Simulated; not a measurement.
**Li2S: a single-point run**

Aim: a sound single-point run of Li2S. The structure is shown as the input types it.

The COD entry's cell or inner coordinates are ideal or old and differ from later refinements, so a difference from it is no clean test against experiment.

Program: an electronic-structure code. Level of theory: density functional or hybrid calculation with the settings of its input, plane waves (as first typed). These are calculated values, not measurements.

2 further runs of the same task are left out: 2 that didn't finish.

### Step 1. The starting structure

The structure is cubic, space group Fm-3m (No. 225). The conventional cell has a = 5.691 Å, b = 5.691 Å, c = 5.691 Å, α = 90.00°, β = 90.00°, γ = 90.00°. Around Li (site symmetry -43m) lie 4 S at 2.46 Å. S (site symmetry m-3m) has 8 Li at 2.46 Å as nearest neighbours.

Structure file:

```
Li S
1.0
     0.00000    2.84529    2.84529
     2.84529    0.00000    2.84529
     2.84529    2.84529    0.00000
Li S
2 1
Direct
  0.25000 0.25000 0.25000
  0.75000 0.75000 0.75000
  0.00000 0.00000 0.00000
```

### Step 2. Running it

File input.yaml:

```yaml
crystal:
  lattice:
    - [0.0, 2.8452943747, 2.8452943747]
    - [2.8452943747, 0.0, 2.8452943747]
    - [2.8452943747, 2.8452943747, 0.0]
  atoms:
    - { symbol: Li, position: [0.25, 0.25, 0.25] }
    - { symbol: Li, position: [0.75, 0.75, 0.75] }
    - { symbol: S, position: [0.0, 0.0, 0.0] }
kpoints:
  mp_grid: { grid: [1, 1, 1] }
hamiltonian:
  xc: pbe
scf:
  occupations: { method: fixed }
  n_extra_bands: 4
output:
  forces: true
  stress: true
  eigenvalues: true
```

Command:

```bash
> dft run input.yaml --threads 4 --pin off --max-ram 3686MiB --backend cpu --events-out ev --progress --plain --runs-dir out
```

Q: Will this input give a usable result? If not, why, and what should change?

This run ends as converged. It gives a pressure of 31 GPa, which is large; a structure far from rest gives such values too, whatever the setting.

The suspect setting: kpoints.mp_grid.grid is [1, 1, 1]. Band dispersion is ignored when only one k-point is used.

To check: set kpoints.mp_grid.grid to [6, 6, 6].

Run times: of two timed runs behind this (inputs of 3 atoms), the shorter took 0.22 s of wall time and the longer 0.32 s, on 4 threads of Arm Neoverse V1. Of these: PBE single point, 0.32 s. The hosts were shared with other jobs. The program was a development build.
